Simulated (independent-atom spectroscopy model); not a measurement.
# Data sheet for Ba₂CoMoO₆ from an independent-atom model

Density 6.603 g/cm³ (from a cell in the Crystallography Open Database); formula mass 526 g/mol; mass fractions Ba 52.3 %, Co 11.2 %, Mo 18.3 %, O 18.3 %.

**Electron mean free paths.** Calculated: TPP-2M for λ, Dirac partial waves of free atoms for elastic scattering, and the effective attenuation length L = λ(1 − 0.738 ω), ω being the single-scattering albedo. The TPP-2M gap parameter is set to 0, which shortens the paths if the solid is an insulator. Both formulas are extrapolated above 2 keV.

TPP-2M valence count per formula unit: 55; free-electron plasmon energy 23.9 eV.

```
energy (eV)  inelastic λ (nm)  elastic (nm)  transport (nm)  albedo  attenuation length (nm)
        100             0.483         0.245           0.703   0.407                    0.338
        200             0.626         0.356            1.12   0.358                    0.461
        300             0.785         0.438            1.54   0.337                    0.590
        700              1.39         0.689            3.60   0.278                     1.10
       1200              2.07         0.942            6.90   0.231                     1.72
       1400              2.33          1.03            8.39   0.217                     1.96
       2890              4.14          1.62            22.4   0.156                     3.66
       3860              5.24          1.95            34.0   0.133                     4.73
```

**Photon attenuation.** Computed as the mass-weighted sum of elemental attenuation coefficients from the Elam tables.

```
hν (keV)  μ/ρ (cm²/g)  half-value layer (mm)  photo (%)  coherent (%)  incoherent (%)
       5        251.7                0.00417       98.5           1.5             0.0
   17.48        30.22                 0.0347       95.9           3.8             0.3
    87.6        1.998                  0.525       89.0           5.0             6.0
   122.1       0.8630                   1.22       80.2           6.5            13.3
   140.5       0.6189                   1.70       74.9           7.0            18.1
     143       0.5943                   1.77       74.2           7.1            18.7
     150       0.5334                   1.97       72.1           7.2            20.7
     186       0.3389                   3.10       61.4           7.7            30.9
     356       0.1274                   8.24       26.9           6.0            67.1
   661.7      0.07631                   13.8        9.5           3.0            87.5
```

**X-ray optical constants.** Calculated from Henke scattering factors for independent atoms, n = 1 − δ + iβ; rough below about 100 eV and near edges. The attenuation length counts photoabsorption alone, and no critical angle is given where β exceeds 0.3 δ.

| hν (eV) | δ | β | attenuation length (μm) | critical angle (°) |
| --- | --- | --- | --- | --- |
| 184 | 1.814e-02 | 3.340e-03 | 0.161 | 10.9 |
| 203 | 1.413e-02 | 2.677e-03 | 0.182 | 9.63 |
| 225 | 1.092e-02 | 2.222e-03 | 0.197 | 8.47 |
| 2984.3 | 1.253e-04 | 2.111e-05 | 1.57 | 0.907 |
| 6403.8 | 2.781e-05 | 3.899e-06 | 3.95 | 0.427 |
| 6950 | 2.397e-05 | 2.922e-06 | 4.86 | 0.397 |
| 9251.7 | 1.389e-05 | 1.193e-06 | 8.94 | 0.302 |
| 12398.4 | 7.772e-06 | 4.039e-07 | 19.7 | 0.226 |
| 17479.3 | 3.882e-06 | 1.108e-07 | 50.9 | 0.160 |

The total electron density is 1.73 per Å³.
